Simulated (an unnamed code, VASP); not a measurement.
**Cross-check of CdS (Greenockite) between VASP and the unnamed code**

One calculation is typed for both programs; each brings its own data sets and cutoff. How far apart do they land? The cell is taken from a series of runs on this material, whose earlier steps may have relaxed or scaled it; both programs get it as it stands.

Calculated with the unnamed code; plane waves, with VASP 6.6.1 beside it; dielectric response at PBE and single point at PBE.

## Step 1: The structure

The structure is hexagonal, space group P6_3mc (No. 186). Conventional cell: a = 4.150 Å, b = 4.150 Å, c = 6.737 Å, α = 90.00°, β = 90.00°, γ = 120.00°. Nearest to Cd lie 4 S at 2.53 to 2.54 Å. Nearest to S lie 4 Cd at 2.53 to 2.54 Å. Farther neighbours and most contacts between anions are not listed.

Coordinates:

```
Cd S
1.0
     4.15000    0.00000    0.00000
    -2.07500    3.59401    0.00000
     0.00000    0.00000    6.73700
Cd S
2 2
Direct
  0.66667 0.33333 0.50000
  0.33333 0.66667 0.00000
  0.66667 0.33333 0.87500
  0.33333 0.66667 0.37500
```

## Step 2: VASP: dielectric response, PBE

The response to a field tests empty states and converges slowly with the mesh.

Lines of VASP's logs that name or quote its potential files are left out.

File INCAR:

```
SYSTEM = CdS
PREC = Accurate
ENCUT = 400
EDIFF = 1E-08
NELM = 100
ISMEAR = 0
SIGMA = 0.01
LREAL = .FALSE.
ALGO = Normal
GGA = PE
NBANDS = 24
LORBIT = 11
LWAVE = .FALSE.
LCHARG = .FALSE.
KPAR = 2
ISIF = 2
LEPSILON = .TRUE.
```

File POSCAR:

```
CdS
1.0
    4.1500000000      0.0000000000      0.0000000000
   -2.0750000000      3.5940054257      0.0000000000
    0.0000000000      0.0000000000      6.7370000000
Cd S
2 2
Direct
    0.6666666667      0.3333333333      0.5000000000
    0.3333333333      0.6666666667      0.0000000000
    0.6666666667      0.3333333333      0.8750000000
    0.3333333333      0.6666666667      0.3750000000
```

File KPOINTS:

```
Automatic mesh
0
Gamma
12 12 6
0 0 0
```

PAW data sets: Cd and S (PBE family, release 64).

Launch:

```
$ mpirun -np 2 vasp_std
```

Numbers of over 12 decimals in the logs are rounded to 6 here.

Output:

```text
[banner, memory and clock lines left out]
running    2 mpi-ranks, on    1 nodes
 distrk:  each k-point on    1 cores,    2 groups
 distr:  one band on    1 cores,    1 groups

 POSCAR found type information on POSCAR CdS
 POSCAR found :  2 types and       4 ions
 LDA part: xc-table for (Slater+PW92), standard interpolation
 POSCAR, INCAR and KPOINTS ok, starting setup
 FFT: planning ... GRIDC
 FFT: planning ... GRID_SOFT
 FFT: planning ... GRID
 WAVECAR not read
 entering main loop
       N       E                     dE             d eps       ncg     rms          rms(c)
DAV:   1     0.212702868211E+03    0.21270E+03   -0.15451E+04  3648   0.112E+03
DAV:   2    -0.294690995437E+01   -0.21565E+03   -0.21056E+03  4216   0.309E+02
DAV:   3    -0.132556149478E+02   -0.10309E+02   -0.10279E+02  4520   0.698E+01
DAV:   4    -0.133513258114E+02   -0.95711E-01   -0.95677E-01  4320   0.649E+00
DAV:   5    -0.133530724877E+02   -0.17467E-02   -0.17466E-02  4632   0.841E-01    0.112E+01
DAV:   6    -0.122845998082E+02    0.10685E+01   -0.22196E+00  4808   0.153E+01    0.887E+00
DAV:   7    -0.122667510342E+02    0.17849E-01   -0.80959E-01  4280   0.495E+00    0.398E+00
DAV:   8    -0.122628656383E+02    0.38854E-02   -0.10695E-01  4256   0.333E+00    0.548E-01
DAV:   9    -0.122612633810E+02    0.16023E-02   -0.18856E-02  4624   0.174E+00    0.163E-01
DAV:  10    -0.122614290500E+02   -0.16567E-03   -0.14932E-03  4312   0.406E-01    0.116E-01
DAV:  11    -0.122615280062E+02   -0.98956E-04   -0.21105E-04  4592   0.101E-01    0.104E-01
DAV:  12    -0.122615751454E+02   -0.47139E-04   -0.15556E-04  4016   0.668E-02    0.238E-02
DAV:  13    -0.122615791147E+02   -0.39693E-05   -0.15257E-05  4640   0.289E-02    0.686E-03
DAV:  14    -0.122615797999E+02   -0.68520E-06   -0.31206E-06  3984   0.171E-02    0.894E-03
DAV:  15    -0.122615794936E+02    0.30628E-06   -0.82973E-07  4632   0.446E-03    0.264E-03
DAV:  16    -0.122615794482E+02    0.45390E-07   -0.26497E-08  3440   0.116E-03    0.915E-04
DAV:  17    -0.122615794817E+02   -0.33420E-07   -0.13037E-09  3296   0.255E-04    0.675E-04
DAV:  18    -0.122615795115E+02   -0.29858E-07   -0.13286E-08  2608   0.103E-03    0.870E-05
DAV:  19    -0.122615795110E+02    0.52341E-09   -0.25560E-09  2152   0.394E-04
   1 F= -.12261580E+02 E0= -.12261580E+02  d E =-.847484E-49
 Linear response reoptimize wavefunctions to high precision
DAV:   1    -0.122615795061E+02    0.48944E-08   -0.15432E-10  2224   0.820E-05
DAV:   2    -0.122615795062E+02   -0.65484E-10   -0.22845E-11  2128   0.291E-05
 Linear response G [H, r] |phi>, progress :
  Direction:   1
       N       E                     dE             d eps       ncg     rms
RMM:   1    -0.153630375357E+03   -0.15363E+03    0.13158E+02  6905   0.892E+01
RMM:   2    -0.148254800717E+03    0.53756E+01   -0.15537E+01  6079   0.228E+01
RMM:   3    -0.148420456985E+03   -0.16566E+00   -0.42688E-01  6130   0.343E+00
RMM:   4    -0.148424552518E+03   -0.40955E-02   -0.97088E-03  6381   0.480E-01
RMM:   5    -0.148424641847E+03   -0.89329E-04   -0.33332E-04  6497   0.887E-02
RMM:   6    -0.148424650641E+03   -0.87937E-05   -0.15128E-06  6725   0.165E-02
RMM:   7    -0.148424652087E+03   -0.14467E-05    0.83247E-06  6806   0.357E-03
RMM:   8    -0.148424652325E+03   -0.23749E-06    0.10953E-04  6251   0.102E-03
RMM:   9    -0.148424652371E+03   -0.46267E-07    0.10395E-04  5022   0.534E-04
RMM:  10    -0.148424652379E+03   -0.77837E-08    0.79530E-05  4385   0.440E-04
RMM:  11    -0.148424652376E+03    0.31398E-08    0.81402E-05  3587   0.422E-04
RMM:  12    -0.148424652398E+03   -0.22275E-07    0.91518E-05  3536   0.422E-04
RMM:  13    -0.148424652303E+03    0.94787E-07    0.11190E-04  3489   0.422E-04
 Linear response G [H, r] |phi>, progress :
  Direction:   2
       N       E                     dE             d eps       ncg     rms
RMM:   1    -0.164375820647E+03   -0.16438E+03    0.49400E+00  6774   0.880E+01
RMM:   2    -0.157743953409E+03    0.66319E+01   -0.15075E+01  6056   0.227E+01
RMM:   3    -0.157926693367E+03   -0.18274E+00   -0.38398E-01  6117   0.337E+00
RMM:   4    -0.157932332401E+03   -0.56390E-02   -0.91387E-03  6273   0.471E-01
RMM:   5    -0.157932497851E+03   -0.16545E-03   -0.26703E-04  6471   0.884E-02
RMM:   6    -0.157932513598E+03   -0.15747E-04   -0.34137E-06  6670   0.164E-02
RMM:   7    -0.157932515307E+03   -0.17089E-05   -0.10238E-05  6774   0.347E-03
RMM:   8    -0.157932515377E+03   -0.69738E-07    0.16286E-05  6222   0.979E-04
RMM:   9    -0.157932515535E+03   -0.15804E-06    0.60990E-05  4975   0.508E-04
RMM:  10    -0.157932515525E+03    0.95209E-08    0.59554E-05  4238   0.413E-04
RMM:  11    -0.157932515477E+03    0.48066E-07    0.64558E-05  3585   0.396E-04
RMM:  12    -0.157932515498E+03   -0.20405E-07    0.46130E-05  3504   0.397E-04
RMM:  13    -0.157932515506E+03   -0.85672E-08    0.58872E-05  3456   0.395E-04
 Linear response G [H, r] |phi>, progress :
  Direction:   3
       N       E                     dE             d eps       ncg     rms
RMM:   1    -0.159498936352E+03   -0.15950E+03    0.66564E+01  6762   0.882E+01
RMM:   2    -0.152986333959E+03    0.65126E+01   -0.15254E+01  6026   0.224E+01
RMM:   3    -0.153173355352E+03   -0.18702E+00   -0.40125E-01  6032   0.339E+00
RMM:   4    -0.153178602476E+03   -0.52471E-02   -0.92370E-03  6206   0.479E-01
[...]
RMM:   2    -0.170084836481E+01   -0.10473E+00   -0.41813E-02  6122   0.810E-01
RMM:   3    -0.170213118215E+01   -0.12828E-02   -0.14251E-03  6146   0.103E-01
RMM:   4    -0.170219287887E+01   -0.61697E-04   -0.62094E-05  6326   0.192E-02
RMM:   5    -0.170219499456E+01   -0.21157E-05   -0.57869E-06  6342   0.356E-03
RMM:   6    -0.170219510967E+01   -0.11511E-06   -0.66122E-07  5679   0.769E-04
RMM:   7    -0.170219509697E+01    0.12698E-07   -0.40511E-07  3729   0.181E-04
RMM:   8    -0.170219509282E+01    0.41472E-08   -0.21158E-06  3054   0.704E-05
RMM:   9    -0.170219508880E+01    0.40213E-08    0.47493E-07  2773   0.501E-05
RMM:  10    -0.170219507892E+01    0.98781E-08   -0.18259E-07  2667   0.464E-05
RMM:  11    -0.170219507905E+01   -0.12556E-09   -0.13633E-07  2630   0.462E-05
RMM:  12    -0.170219507883E+01    0.21844E-09    0.36351E-08  2469   0.462E-05
 change of polarisation eV/A/(eV/A) component  2 :    -1.013     3.404    -0.257
 dielectric tensor                  component  2 :    -1.823     7.131    -0.463
 Linear response to external field (no local field effect), progress :
  Direction:   3
       N       E                     dE             d eps       ncg     rms          rms(c)
RMM:   1    -0.143528340550E+01   -0.14353E+01   -0.65898E+00  6537   0.389E+00
RMM:   2    -0.151501104702E+01   -0.79728E-01   -0.36900E-02  6082   0.782E-01
RMM:   3    -0.151578106667E+01   -0.77002E-03   -0.85532E-04  6055   0.967E-02
RMM:   4    -0.151580589093E+01   -0.24824E-04   -0.30433E-05  6219   0.168E-02
RMM:   5    -0.151580675135E+01   -0.86042E-06   -0.11915E-06  6252   0.302E-03
RMM:   6    -0.151580682410E+01   -0.72749E-07   -0.17511E-08  5574   0.608E-04
RMM:   7    -0.151580682676E+01   -0.26560E-08    0.52056E-08  3666   0.140E-04
 change of polarisation eV/A/(eV/A) component  3 :    -0.269    -0.256     3.032
 dielectric tensor                  component  3 :    -0.484    -0.462     6.459
 Linear response to external field, progress :
  Direction:   1
       N       E                     dE             d eps       ncg     rms          rms(c)
RMM:   1    -0.139797020094E+01   -0.13980E+01   -0.62492E+00 21043   0.395E+00
RMM:   2    -0.149128045589E+01   -0.93310E-01   -0.37649E-02 19476   0.793E-01    0.226E+00
RMM:   3    -0.141822022386E+01    0.73060E-01   -0.10989E-01 19102   0.129E+00    0.119E+00
RMM:   4    -0.145548809125E+01   -0.37268E-01   -0.77623E-02 19549   0.117E+00    0.321E-01
RMM:   5    -0.148970166898E+01   -0.34214E-01   -0.44602E-03 18787   0.347E-01    0.554E-02
RMM:   6    -0.149628518360E+01   -0.65835E-02   -0.37147E-04 19557   0.974E-02    0.246E-02
RMM:   7    -0.149752526233E+01   -0.12401E-02   -0.26964E-05 19923   0.278E-02    0.564E-03
RMM:   8    -0.149793482975E+01   -0.40957E-03   -0.72759E-06 19069   0.112E-02    0.294E-03
RMM:   9    -0.149801605885E+01   -0.81229E-04    0.13918E-05 19147   0.371E-03    0.933E-04
RMM:  10    -0.149804024513E+01   -0.24186E-04    0.37002E-06 20211   0.130E-03    0.145E-04
RMM:  11    -0.149803787673E+01    0.23684E-05   -0.21295E-06 20178   0.339E-04    0.603E-05
RMM:  12    -0.149803637999E+01    0.14967E-05   -0.32719E-07 15411   0.144E-04    0.277E-05
RMM:  13    -0.149803550865E+01    0.87134E-06   -0.20767E-07  9111   0.520E-05    0.500E-06
 change of polarisation eV/A/(eV/A) component  1 :     2.779    -0.173     0.000
 dielectric tensor                  component  1 :     6.005    -0.311     0.000
 Linear response to external field, progress :
  Direction:   2
       N       E                     dE             d eps       ncg     rms          rms(c)
RMM:   1    -0.140029348833E+01   -0.14003E+01   -0.62725E+00 21026   0.393E+00
RMM:   2    -0.149133315262E+01   -0.91040E-01   -0.37408E-02 19541   0.785E-01    0.226E+00
RMM:   3    -0.141832058916E+01    0.73013E-01   -0.10990E-01 19199   0.129E+00    0.119E+00
RMM:   4    -0.145562671665E+01   -0.37306E-01   -0.78336E-02 19579   0.117E+00    0.320E-01
RMM:   5    -0.148948984462E+01   -0.33863E-01   -0.43888E-03 18794   0.345E-01    0.547E-02
RMM:   6    -0.149642346681E+01   -0.69336E-02   -0.36517E-04 19678   0.974E-02    0.251E-02
RMM:   7    -0.149752776241E+01   -0.11043E-02   -0.25683E-05 19904   0.272E-02    0.543E-03
RMM:   8    -0.149794458135E+01   -0.41682E-03   -0.85898E-06 19006   0.111E-02    0.267E-03
RMM:   9    -0.149801553872E+01   -0.70957E-04    0.51930E-06 19154   0.344E-03    0.879E-04
RMM:  10    -0.149803884732E+01   -0.23309E-04    0.27364E-07 20252   0.123E-03    0.152E-04
RMM:  11    -0.149803802993E+01    0.81739E-06   -0.21156E-06 19878   0.326E-04    0.597E-05
RMM:  12    -0.149803653068E+01    0.14993E-05   -0.57505E-07 15365   0.138E-04    0.283E-05
RMM:  13    -0.149803544870E+01    0.10820E-05   -0.19536E-07 10352   0.608E-05    0.434E-06
 change of polarisation eV/A/(eV/A) component  2 :    -0.375     2.779    -0.000
 dielectric tensor                  component  2 :    -0.676     6.005    -0.000
 Linear response to external field, progress :
  Direction:   3
       N       E                     dE             d eps       ncg     rms          rms(c)
RMM:   1    -0.143528340550E+01   -0.14353E+01   -0.65898E+00  6537   0.389E+00
RMM:   2    -0.151501101500E+01   -0.79728E-01   -0.36900E-02  6082   0.782E-01    0.225E+00
RMM:   3    -0.144798085916E+01    0.67030E-01   -0.10330E-01  5936   0.123E+00    0.119E+00
RMM:   4    -0.148691172011E+01   -0.38931E-01   -0.72686E-02  6047   0.111E+00    0.319E-01
RMM:   5    -0.152045837441E+01   -0.33547E-01   -0.38481E-03  5870   0.324E-01    0.537E-02
RMM:   6    -0.152661971156E+01   -0.61613E-02   -0.45478E-04  5779   0.928E-02    0.256E-02
RMM:   7    -0.152806409069E+01   -0.14444E-02   -0.33316E-05  6118   0.290E-02    0.583E-03
RMM:   8    -0.152850612159E+01   -0.44203E-03    0.24706E-06  5788   0.107E-02    0.303E-03
RMM:   9    -0.152859186144E+01   -0.85740E-04   -0.86652E-07  6050   0.386E-03    0.949E-04
RMM:  10    -0.152860985430E+01   -0.17993E-04   -0.36790E-06  6130   0.126E-03    0.320E-04
RMM:  11    -0.152860881402E+01    0.10403E-05    0.14511E-08  6169   0.519E-04    0.761E-05
RMM:  12    -0.152860686664E+01    0.19474E-05   -0.72892E-07  5421   0.210E-04    0.297E-05
RMM:  13    -0.152860644194E+01    0.42470E-06   -0.37245E-07  3399   0.671E-05    0.677E-06
 change of polarisation eV/A/(eV/A) component  3 :    -0.272    -0.259     2.841
 dielectric tensor                  component  3 :    -0.490    -0.467     6.116
 Born effective charges drift removed
```

From OUTCAR (step 2):

```text
ion  position               nearest neighbor table
   1  0.667  0.333  0.500-   3 2.53   4 2.54   4 2.54   4 2.54
   2  0.333  0.667  0.000-   4 2.53   3 2.54   3 2.54   3 2.54
   3  0.667  0.333  0.875-   1 2.53   2 2.54   2 2.54   2 2.54
   4  0.333  0.667  0.375-   2 2.53   1 2.54   1 2.54   1 2.54

  LATTYP: Found a hexagonal cell.
 ALAT       =     4.1500000000
 C/A-ratio  =     1.6233734940

 Subroutine GETGRP returns: Found 12 space group operations
 (whereof  6 operations were pure point group operations)

The static configuration has the point symmetry C_3v.
 The point group associated with its full space group is C_6v.

 Found     76 irreducible k-points:

   k-points           NKPTS =     76   k-points in BZ     NKDIM =     76   number of bands    NBANDS=     24

   dimension x,y,z NGX =    28 NGY =   28 NGZ =   48
   dimension x,y,z NGXF=    56 NGYF=   56 NGZF=   96

   ENCUT  =  400.0 eV  29.40 Ry    5.42 a.u.   6.77  6.77 10.99*2*pi/ulx,y,z

   NELECT =      36.0000    total number of electrons

 k-points in reciprocal lattice and weights: Automatic mesh
   0.00000000  0.00000000  0.00000000       0.001
   0.08333333 -0.00000000  0.00000000       0.007
   0.16666667  0.00000000  0.00000000       0.007
   0.25000000 -0.00000000  0.00000000       0.007
   0.33333333 -0.00000000  0.00000000       0.007
   0.41666667 -0.00000000  0.00000000       0.007
   0.50000000 -0.00000000  0.00000000       0.003
   0.08333333  0.08333333  0.00000000       0.007
   0.16666667  0.08333333  0.00000000       0.014
[...]
0.33333333  0.25000000  0.50000000       0.014
   0.33333333  0.33333333  0.50000000       0.002

 average (electrostatic) potential at core
       1 -39.3611       2 -39.3611       3 -89.2419       4 -89.2419

  Total        1.1218540      1.1218540      1.5421143      0.0000000      0.0000000      0.0000000
  in kB       17.8876603     17.8876603     24.5885987      0.0000000      0.0000000      0.0000000
  external PRESSURE =      20.1213064 kB  Pullay stress =       0.0000000 kB

  energy-cutoff  :      400.00
  volume of cell :      100.48
      direct lattice vectors                 reciprocal lattice vectors
     4.150000000  0.000000000  0.000000000     0.240963855  0.139120547  0.000000000
    -2.075000000  3.594005426  0.000000000     0.000000000  0.278241094  0.000000000
     0.000000000  0.000000000  6.737000000     0.000000000  0.000000000  0.148434021

 POSITION                                       TOTAL-FORCE (eV/Angst)
 -----------------------------------------------------------------------------------
      2.07500      1.19800      3.36850         0.000000     -0.000000     -0.069814
     -0.00000      2.39600      0.00000        -0.000000      0.000000     -0.069814
      2.07500      1.19800      5.89487        -0.000000     -0.000000      0.069814
     -0.00000      2.39600      2.52637         0.000000     -0.000000      0.069814
 -----------------------------------------------------------------------------------
    total drift:                               -0.000000      0.000000     -0.000841

 MACROSCOPIC STATIC DIELECTRIC TENSOR (including local field effects in DFT)
 ------------------------------------------------------
           6.004603     0.000000     0.000000
           0.000000     6.004603     0.000000
           0.000000     0.000000     6.116429
 ------------------------------------------------------

 PIEZOELECTRIC TENSOR (including local field effects)  for field in x, y, z        (C/m^2)
          XX          YY          ZZ          XY          YZ          ZX
  --------------------------------------------------------------------------------
  x    -0.00000    -0.00000     0.00000     0.00000     0.00000     0.34100
  y    -0.00000     0.00000     0.00000     0.00000     0.34100     0.00000
  z     0.33584     0.33584    -0.66883     0.00000    -0.00000     0.00000

 BORN EFFECTIVE CHARGES (including local field effects) (in |e|, cummulative output)
 ---------------------------------------------------------------------------------
 ion    1
    1     2.13982     0.00000     0.00000
    2    -0.00000     2.13982     0.00000
    3     0.00000     0.00000     2.22837
 ion    2
    1     2.13982     0.00000     0.00000
    2     0.00000     2.13982     0.00000
    3     0.00000     0.00000     2.22837
 ion    3
    1    -2.13982     0.00000     0.00000
    2    -0.00000    -2.13982     0.00000
    3     0.00000     0.00000    -2.22837
 ion    4
    1    -2.13982     0.00000     0.00000
    2    -0.00000    -2.13982     0.00000
    3     0.00000    -0.00000    -2.22837
```

The dielectric response converges more slowly with the mesh than energies do, so tensor and charges may still move on a finer one.

(Part 1 of 2 ends here.)

[Lines on the potential files, build, host, timing and source positions are cut from VASP's logs without a mark.]

[Logs are printed without paths, hosts, clocks, repeated set-up lines and the standing remarks that a program may print on its own settings, such as how far it seeks lower states.]

[Hosts, paths, dates, database ids (printed as entryN), source tags and the programs' standing remarks are cut or masked in the printed files.]
